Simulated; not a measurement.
Crystal: Co.

```
CELL_PARAMETERS angstrom
-1.41457 1.39291 1.39216
1.44298 -1.37513 1.40278
1.41127 1.37182 -1.37438
ATOMIC_POSITIONS crystal
Co 0.00000 0.00000 0.00000
```

This isn't the form of Co at room conditions, which is hcp.

The cell isn't the ideal one: cell sheared at random, sigma 0.01, atoms nudged by 0.01 Å.

Base run:

| Quantity | Value |
| --- | --- |
| Program | unnamed code |
| Functional | PBE |
| Potentials or basis | built-in PAW |
| Cutoff | 420 eV (not typed: the program's choice for these potentials) |
| k mesh | 11 × 11 × 11 |
| Occupations | fermi-dirac, width 0.05 eV |
| Spin | collinear spin, ferromagnetic start |
| Starting moments | [2.5] μB |
| Fixed moment | 2.5 μB |

Its results: pressure 17.9 GPa; site moments Co +2.42 μB.

**Question.** The run is repeated on the same cell with these changes: fixed moment from 2.5 μB to 4 μB; moments at the start from [2.5] to [4.0]. What comes out?

**Answer.** Pressure 102.2 GPa; site moments Co +3.45 μB.

Caveats: the total moment is fixed, so each spin has its own Fermi level; the thresholds are loose for stress; the pressure on the cell as given is tens of GPa (some runs).

Of two timed runs behind this (PBE single point), the shorter took 7.9 s of wall time and the longer 11 s, on 2 threads of Arm Neoverse V2. Launch command: `dft run input.yaml --threads 2 --pin off --max-ram 5632MiB --backend cpu --events-out ev --progress --plain --runs-dir out`. The hosts were shared with other jobs. The program was a development build.
